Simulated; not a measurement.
# Ag2O: a single-point run

The task is a single-point run on Ag2O. The structure is shown as the input types it.

Program: an electronic-structure code. Level of theory: Kohn-Sham DFT, with the functional, basis and potentials that each input names (as first typed). These are calculated values, not measurements.

## Step 1: The system as given

The structure is trigonal, space group P-3m1 (No. 164). The conventional cell has a = 3.215 Å, b = 3.215 Å, c = 4.989 Å, α = 90.00°, β = 90.00°, γ = 120.00°. Ag (site symmetry 3m) is surrounded by 3 O at 2.35 Å. O (site symmetry -3m) is surrounded by 6 Ag at 2.35 Å.

Structure file:

```cif
data_structure
_symmetry_space_group_name_H-M 'P 1'
_symmetry_Int_Tables_number 1
_cell_length_a 3.2155
_cell_length_b 3.2155
_cell_length_c 4.9885
_cell_angle_alpha 90.000
_cell_angle_beta 90.000
_cell_angle_gamma 120.000
_cell_volume 44.67
loop_
_atom_site_label
_atom_site_type_symbol
_atom_site_fract_x
_atom_site_fract_y
_atom_site_fract_z
_atom_site_occupancy
Ag1 Ag 0.66667 0.33333 0.28738 1
Ag2 Ag 0.33333 0.66667 0.71262 1
O1 O 0.00000 0.00000 0.00000 1
```

## Step 2: Running it

input.yaml

```yaml
crystal:
  lattice:
    - [3.2154680117, 0.0, 0.0]
    - [-1.6077340058, 2.7846769832, 0.0]
    - [0.0, 0.0, 4.988547]
  atoms:
    - { symbol: Ag, position: [0.6666666667, 0.3333333333, 0.287379] }
    - { symbol: Ag, position: [0.3333333333, 0.6666666667, 0.712621] }
    - { symbol: O, position: [0.0, 0.0, 0.0] }
kpoints:
  mp_grid: { grid: [13, 13, 7] }
  band_path:
    path:
      - [0.0, 0.0, 0.0]
      - [0.5, 0.0, 0.0]
      - [0.3333333333, 0.3333333333, 0.0]
      - [0.0, 0.0, 0.0]
      - [0.0, 0.0, 0.5]
      - [0.5, 0.0, 0.5]
      - [0.3333333333, 0.3333333333, 0.5]
      - [0.0, 0.0, 0.5]
      - [0.5, 0.0, 0.5]
    npoints: 14
scf:
  occupations: { method: fermi_dirac, width: 0.03 }
  max_iter: 100
hamiltonian:
  xc: r2scan
  pseudopotentials: { kind: paw }
  hubbard: { sites: [{ species: Ag, l: d, u_eff: 20.0 }] }
output:
  forces: true
  stress: true
  eigenvalues: true
  efg: { contact_densities: true }
  populations: true
```

Launch:

```console
$ dft run input.yaml --threads 1 --pin off --max-ram 4096MiB --backend cpu --events-out ev --progress --plain --runs-dir out
```

Q: Will this input give a usable result? If not, why, and what should change?

This run ends as converged, with warnings (filled band counts differ across k points, gradients without spin orbit). That alone doesn't make the input a sound one.

Look at the input: hamiltonian.hubbard.sites is [{species: Ag, l: d, u_eff: 20.0}]. The U is far outside the few eV that correlated shells need; it reshapes the shell's occupations.

Run again and compare: delete hamiltonian.hubbard.sites.

Cost: of two timed runs behind this (inputs of 3 atoms), the shorter took 16 s of wall time and the longer 42 s, on one thread (processor not recorded). The program was a development build.
